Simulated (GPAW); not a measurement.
The system is Co.

```
Co
1.0
     2.47200    0.00000    0.00000
    -1.23600    2.14081    0.00000
     0.00000    0.00000    4.02114
Co
2
Direct
  0.66667 0.33333 0.75000
  0.33333 0.66667 0.25000
```

```yaml
Program: GPAW 26.7.0
Task: relaxation of cell and atoms
Functional: PBEsol
Dispersion: D3(BJ)
Potentials_or_basis: PAW data sets generated in the run's folder for this functional
Cutoff: 600 eV
Basis: pw
k_mesh: 9 × 9 × 5
Occupations: fermi-dirac, width 0.05 eV
Spin: collinear spin, ferromagnetic start
Starting_moments: "[2.0, 2.0] μB"
```

At the start: pressure -12.3 GPa; volume 10.64 Å³/atom.

**Question.** Where does the relaxation end?

**Answer.** Over 6 steps the energy falls by 15.8 meV/atom and the volume is 10.12 Å³/atom (-4.8 %); space group P6_3/mmc (No. 194, to 0.05 Å); moment 3.03 μB per cell.

The path:
```tsv
step	energy change (eV)	largest force (eV/Å)	pressure (GPa)	volume (Å³)
1	0.0000	0.0001	-12.26	21.28
2	-0.0203	0.0000	-8.30	20.91
3	-0.0309	0.0000	0.66	20.20
4	-0.0316	0.0000	0.00	20.25
5	-0.0317	0.0000	-0.06	20.25
6	-0.0316	0.0000	-0.07	20.25
```

Final structure:
```
Co
1.0
     2.43488    0.00000    0.00000
    -1.21744    2.10867    0.00000
     0.00000    0.00000    3.94381
Co
2
Direct
  0.66667 0.33333 0.75000
  0.33333 0.66667 0.25000
```

Caveat: each step starts from the last one's moments, so a moment once lost doesn't come back; the real-space grid changes only in steps as the cell moves; pairwise dispersion overbinds metals, which lowers pressure and volume.

Run time: the PBEsol+D3(BJ) cell relaxation behind this (2 atoms in its input) needed 2.7 min on one thread of Intel Xeon Platinum 8488C (Sapphire Rapids). The host was shared with other jobs.
